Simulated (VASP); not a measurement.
# PtS (P4_2/mmc) in VASP: notebook, part 2 of 2

VASP 6.6.1. Earlier steps stand in the parts before.

**5. Single point, PBEsol**

Contents of INCAR:

```
PREC = Accurate
ENCUT = 900
EDIFF = 1E-7
ISMEAR = 0
SIGMA = 0.02
LREAL = F
LASPH = T
NELM = 100
ALGO = Normal
ISIF = 2
LWAVE = F
LCHARG = F
GGA = PS
```

Contents of KPOINTS:

```
Automatic mesh
0
Gamma
  10 10 6
```

Contents of POSCAR:

```
PtS
1.0
    3.4740500000      0.0000000000      0.0000000000
    0.0000000000      3.4740500000      0.0000000000
    0.0000000000      0.0000000000      6.0683000000
Pt S
2 2
Direct
    0.5000000000      1.0000000000      0.5000000000
    1.0000000000      0.5000000000      0.0000000000
    1.0000000000      0.0000000000      0.7500000000
    0.0000000000      0.0000000000      0.2500000000
```

Potentials or basis: VASP PAW PBE potentials, release 64 (Pt, S_h).

Command:

```bash
> cat potpaw_PBE.64/Pt/POTCAR potpaw_PBE.64/S_h/POTCAR > POTCAR
> mpirun -np 1 vasp_std > vasp.out
```

OUTCAR:

```text
PREC = Accurate
   ENCUT = 900
   EDIFF = 1E-7
   ISMEAR = 0
   LREAL = F
   LASPH = T
   NELM = 100
   ISIF = 2
   GGA = PS

 ion  position               nearest neighbor table
   1  0.500  0.000  0.500-   3 2.31   4 2.31   3 2.31   4 2.31
   2  0.000  0.500  0.000-   3 2.31   4 2.31   3 2.31   4 2.31
   3  0.000  0.000  0.750-   1 2.31   2 2.31   2 2.31   1 2.31
   4  0.000  0.000  0.250-   1 2.31   2 2.31   2 2.31   1 2.31

  LATTYP: Found a simple tetragonal cell.
 ALAT       =     3.4740500000
 C/A-ratio  =     1.7467509103

  Lattice vectors:

 A1 = (   3.4740500000,   0.0000000000,   0.0000000000)
 A2 = (   0.0000000000,   3.4740500000,   0.0000000000)
 A3 = (   0.0000000000,   0.0000000000,   6.0683000000)

Analysis of symmetry for initial positions (statically):
=====================================================================
 Subroutine PRICEL returns:
 Original cell was already a primitive cell.

 Routine SETGRP: Setting up the symmetry group for a
 simple tetragonal supercell.

 Subroutine GETGRP returns: Found 16 space group operations
 (whereof  8 operations were pure point group operations)
 out of a pool of 16 trial point group operations.

The static configuration has the point symmetry D_2h.
 The point group associated with its full space group is D_4h.

Analysis of symmetry for dynamics (positions and initial velocities):
=====================================================================
 Subroutine PRICEL returns:
 Original cell was already a primitive cell.

 Routine SETGRP: Setting up the symmetry group for a
 simple tetragonal supercell.

 Subroutine GETGRP returns: Found 16 space group operations
 (whereof  8 operations were pure point group operations)
 out of a pool of 16 trial point group operations.

The dynamic configuration has the point symmetry D_2h.
 The point group associated with its full space group is D_4h.

 Subroutine INISYM returns: Found 16 space group operations
 (whereof  8 operations are pure point group operations),
 and found     1 'primitive' translations

----------------------------------------------------------------------------------------

                                     Primitive cell

  volume of cell :      73.2385

  direct lattice vectors                    reciprocal lattice vectors
     3.474050000  0.000000000  0.000000000     0.287848477  0.000000000  0.000000000
     0.000000000  3.474050000  0.000000000     0.000000000  0.287848477  0.000000000
     0.000000000  0.000000000  6.068300000     0.000000000  0.000000000  0.164790798

  length of vectors
     3.474050000  3.474050000  6.068300000     0.287848477  0.287848477  0.164790798

  position of ions in fractional coordinates (direct lattice)
     0.500000000  0.000000000  0.500000000
     0.000000000  0.500000000  0.000000000
     0.000000000  0.000000000  0.750000000
     0.000000000  0.000000000  0.250000000

  ion indices of the primitive-cell ions
   primitive index   ion index
                 1           1
                 2           2
                 3           3
                 4           4

[... 25 lines left out ...]

 Following reciprocal coordinates:
            Coordinates               Weight
  0.000000  0.000000  0.000000      1.000000
  0.100000  0.000000  0.000000      4.000000
  0.200000  0.000000  0.000000      4.000000
  0.300000  0.000000  0.000000      4.000000
  0.400000  0.000000  0.000000      4.000000
  0.500000  0.000000  0.000000      2.000000
[... 16 lines left out ...]
  0.100000  0.000000  0.166667      8.000000
  0.200000  0.000000  0.166667      8.000000
 [... further k-points ...]
   k-points           NKPTS =     84   k-points in BZ     NKDIM =     84   number of bands    NBANDS=     20
   number of dos      NEDOS =    301   number of ions     NIONS =      4
   total plane-waves  NPLWV =  77760
   dimension x,y,z NGX =    36 NGY =   36 NGZ =   60
   dimension x,y,z NGXF=    72 NGYF=   72 NGZF=  120
   ions per type =               2   2
   NGX,Y,Z   is equivalent  to a cutoff of  17.23, 17.23, 16.44 a.u.
   NGXF,Y,Z  is equivalent  to a cutoff of  34.45, 34.45, 32.87 a.u.
 SYSTEM =  unknown system
   PREC   = accura    normal or accurate (medium, high low for compatibility)
   ISTART =      0    job   : 0-new  1-cont  2-samecut
   ICHARG =      2    charge: 1-file 2-atom 10-const
   ISPIN  =      1    spin polarized calculation?
   LNONCOLLINEAR =      F non collinear calculations
   LSORBIT =      F    spin-orbit coupling
   LASPH  =      T    aspherical Exc in radial PAW
   ENCUT  =  900.0 eV  66.15 Ry    8.13 a.u.   8.50  8.50 14.84*2*pi/ulx,y,z
   NELM   =    100;   NELMIN=  2; NELMDL= -5     # of ELM steps
   EDIFF  = 0.1E-06   stopping-criterion for ELM
   LREAL  =      F    real-space projection
   EDIFFG = 0.1E-05   stopping-criterion for IOM
   NSW    =      0    number of steps for IOM
   IBRION =     -1    ionic relax: 0-MD 1-quasi-New 2-CG
   NFREE  =      0    steps in history (QN), initial steepest desc. (CG)
   ISIF   =      2    stress and relaxation
   ISYM   =      2    0-nonsym 1-usesym 2-fastsym
   POTIM  = 0.5000    time-step for ionic-motion
   TEBEG  =    0.0;   TEEND  =   0.0 temperature during run
   PSTRESS=    0.0 pullay stress
   NELECT =      32.0000    total number of electrons
   NUPDOWN=      -1.0000    fix difference up-down
   EMIN   =  10.00;   EMAX   =-10.00  energy-range for DOS
   EFERMI =   0.00;   METHOD = LEGACY
   ISMEAR =     0;   SIGMA  =   0.02  broadening in eV -4-tet -1-fermi 0-gaus
   EFERMI_NEDOS =   21; number of points for ismear=-14 and -15
   IALGO  =     38    algorithm
   IMIX   =      4    mixing-type and parameters
     AMIX     =   0.40;   BMIX     =  1.00
     AMIX_MAG =   1.60;   BMIX_MAG =  1.00
  volume/ion in A,a.u.               =      18.31       123.56
  Fermi-wavevector in a.u.,A,eV,Ry     =   1.242258  2.347527 20.996574  1.543205
  Thomas-Fermi vector in A             =   2.376620
   LORBIT       =      0    0 simple, 1 ext, 2 COOP (PROOUT), +10 PAW based schemes
   GGA     = PS    functional components
   LHFCALC =     F    Hartree Fock is set to
   AEXX    =    0.0000 exact exchange contribution
   IVDW    =     0    specifies the selected vdW correction
   LEPSILON=     F    determine dielectric tensor
   LRPA    =     F    only Hartree local field effects (RPA)
 non-spin polarized calculation
 Gauss-broadening in eV      SIGMA  =   0.02
  energy-cutoff  :      900.00
  volume of cell :       73.24
 maximum number of plane-waves:      4518
 NGX is ok and might be reduce to    36
   NGX = 17   NGY = 17   NGZ = 29

 number of electron      32.0000000 magnetization

 Free energy of the ion-electron system (eV)
  ---------------------------------------------------
  ext. energy  EPLUGINS =         0.00000000
  ---------------------------------------------------
  free energy    TOTEN  =       -24.47624117 eV

  energy without entropy =      -24.47624117  energy(sigma->0) =      -24.47624117

 E-fermi :   7.2488     XC(G=0): -11.1855

 val. band max:        7.1609373193   @ k =   0.5000   0.5000   0.0000
 cond. band min:       7.6180113569   @ k =   0.5000   0.5000   0.0000
 fundamental gap:      0.4570740375
 Fermi energy:         7.2487977750

 k-point     1 :       0.0000    0.0000    0.0000
  band No.  band energies     occupation
      1      -8.4006      2.00000
      2      -6.1452      2.00000
      3      -1.8756      2.00000
      4       0.7378      2.00000
      5       0.7378      2.00000
      6       2.7353      2.00000
[... 541 lines left out ...]
     19      11.8238      0.00000
     20      12.3909      0.00000

 [... further k-points ...]

------------------------ aborting loop because EDIFF is reached ----------------------------------------

  FORCE on cell =-STRESS in cart. coord.  units (eV):
  Direction    XX          YY          ZZ          XY          YZ          ZX
  --------------------------------------------------------------------------------------
  -------------------------------------------------------------------------------------
  Total        0.0549469      0.0549469      0.0792482     -0.0000000      0.0000000      0.0000000
  in kB        1.2020270      1.2020270      1.7336486     -0.0000000      0.0000000      0.0000000
  external PRESSURE =       1.3792342 kB  Pullay stress =       0.0000000 kB

 VOLUME and BASIS-vectors are now :
 -----------------------------------------------------------------------------
  energy-cutoff  :      900.00
  volume of cell :       73.24
      direct lattice vectors                 reciprocal lattice vectors
     3.474050000  0.000000000  0.000000000     0.287848477  0.000000000  0.000000000
     0.000000000  3.474050000  0.000000000     0.000000000  0.287848477  0.000000000
     0.000000000  0.000000000  6.068300000     0.000000000  0.000000000  0.164790798

 POSITION                                       TOTAL-FORCE (eV/Angst)
 -----------------------------------------------------------------------------------
      1.73703      0.00000      3.03415         0.000000      0.000000      0.000000
      0.00000      1.73703      0.00000         0.000000      0.000000      0.000000
      0.00000      0.00000      4.55122        -0.000000      0.000000      0.000000
      0.00000      0.00000      1.51707         0.000000     -0.000000     -0.000000
 -----------------------------------------------------------------------------------
    total drift:                                0.000000      0.000000      0.000000

  FREE ENERGIE OF THE ION-ELECTRON SYSTEM (eV)
  ---------------------------------------------------
  free  energy   TOTEN  =       -24.4762411741 eV

  energy  without entropy=      -24.4762411741  energy(sigma->0) =      -24.47624117
```

Wall time 3.7 min (1 thread of Intel Xeon Platinum 8259CL at 2.50GHz (Skylake/Cascade Lake), shared host); peak memory 0.43 GiB.

What came out:

```
Free energy            : -24.4762 eV
Pressure               : 0.1 GPa
Band gap on the k mesh : 0.46 eV, direct
```

Caveat: the PAW data sets were made with another functional, which shifts forces and pressure a little; spin-orbit coupling is left out, which moves the levels of the heavy elements.

**6. Single point, r2SCAN**

Contents of INCAR:

```
PREC = Accurate
ENCUT = 520
EDIFF = 1E-7
ISMEAR = 0
SIGMA = 0.02
LREAL = F
LASPH = T
NELM = 100
ALGO = Normal
ISIF = 2
LWAVE = F
LCHARG = F
METAGGA = R2SCAN
LMIXTAU = T
```

KPOINTS is that of step 5.

POSCAR is that of step 5.

Potentials or basis: VASP PAW PBE potentials, release 64 (Pt, S).

Command:

```bash
> cat potpaw_PBE.64/Pt/POTCAR potpaw_PBE.64/S/POTCAR > POTCAR
> mpirun -np 1 vasp_std > vasp.out
```

OUTCAR:

```text
PREC = Accurate
   ENCUT = 520
   EDIFF = 1E-7
   ISMEAR = 0
   LREAL = F
   LASPH = T
   NELM = 100
   ISIF = 2
   METAGGA = R2SCAN

 ion  position               nearest neighbor table
   1  0.500  0.000  0.500-   3 2.31   4 2.31   3 2.31   4 2.31
   2  0.000  0.500  0.000-   3 2.31   4 2.31   3 2.31   4 2.31
   3  0.000  0.000  0.750-   1 2.31   2 2.31   2 2.31   1 2.31
   4  0.000  0.000  0.250-   1 2.31   2 2.31   2 2.31   1 2.31

  LATTYP: Found a simple tetragonal cell.
[... 754 lines left out ...]
  FORCE on cell =-STRESS in cart. coord.  units (eV):
  Direction    XX          YY          ZZ          XY          YZ          ZX
  --------------------------------------------------------------------------------------
  -------------------------------------------------------------------------------------
  Total        1.2545899      1.2545899      1.8649695      0.0000000      0.0000000      0.0000000
  in kB       27.4456286     27.4456286     40.7984021      0.0000000      0.0000000      0.0000000
  external PRESSURE =      31.8965531 kB  Pullay stress =       0.0000000 kB

 VOLUME and BASIS-vectors are now :
 -----------------------------------------------------------------------------
  energy-cutoff  :      520.00
  volume of cell :       73.24
      direct lattice vectors                 reciprocal lattice vectors
     3.474050000  0.000000000  0.000000000     0.287848477  0.000000000  0.000000000
     0.000000000  3.474050000  0.000000000     0.000000000  0.287848477  0.000000000
     0.000000000  0.000000000  6.068300000     0.000000000  0.000000000  0.164790798

 POSITION                                       TOTAL-FORCE (eV/Angst)
 -----------------------------------------------------------------------------------
      1.73703      0.00000      3.03415         0.000000      0.000000      0.000000
      0.00000      1.73703      0.00000         0.000000      0.000000      0.000000
      0.00000      0.00000      4.55122         0.000000      0.000000      0.000000
      0.00000      0.00000      1.51707         0.000000     -0.000000      0.000000
 -----------------------------------------------------------------------------------
    total drift:                                0.000000      0.000000      0.000000

  FREE ENERGIE OF THE ION-ELECTRON SYSTEM (eV)
  ---------------------------------------------------
  free  energy   TOTEN  =      -121.1578497127 eV

  energy  without entropy=     -121.1578497127  energy(sigma->0) =     -121.15784971
```

Run time: 8.6 min. Hardware: 1 thread of Intel Xeon Platinum 8259CL at 2.50GHz (Skylake/Cascade Lake), shared host; peak memory 0.26 GiB.

Results:

```
Free energy            : -121.1578 eV
Pressure               : 3.2 GPa
Band gap on the k mesh : 0.79 eV, direct
```

Caveat: the PAW data sets were made with another functional, which shifts forces and pressure a little; spin-orbit coupling is left out, which moves the levels of the heavy elements. r2SCAN opens gaps a little over a GGA but as a rule still falls short of measured ones.

**7. The runs side by side**

```tsv
level	potentials or basis	k mesh	cutoff (eV)	smearing	gap on the mesh (eV)	pressure (GPa)
PBEsol	VASP PAW PBE potentials, release 64 (Pt, S)	10 × 10 × 6	700	gaussian 0.02 eV	0.46	0.0
PBEsol	VASP PAW PBE potentials, release 64 (Pt, S)	16 × 16 × 10	520	gaussian 0.02 eV	0.46	-0.1
PBEsol	VASP PAW PBE potentials, release 64 (Pt, S)	10 × 10 × 6	520	gaussian 0.5 eV	0.48	0.2
PBEsol	VASP PAW PBE potentials, release 64 (Pt, S_h)	10 × 10 × 6	900	gaussian 0.02 eV	0.46	0.1
r2SCAN	VASP PAW PBE potentials, release 64 (Pt, S)	10 × 10 × 6	520	gaussian 0.02 eV	0.79	3.2
```

Alike in all rows: task single point; no spin polarisation; cell as given.

Caveats: the PAW data sets were made with another functional, which shifts forces and pressure a little; spin-orbit coupling is left out, which moves the levels of the heavy elements.

Total energies depend on the potentials used, so only differences within one code and one set of settings carry meaning.
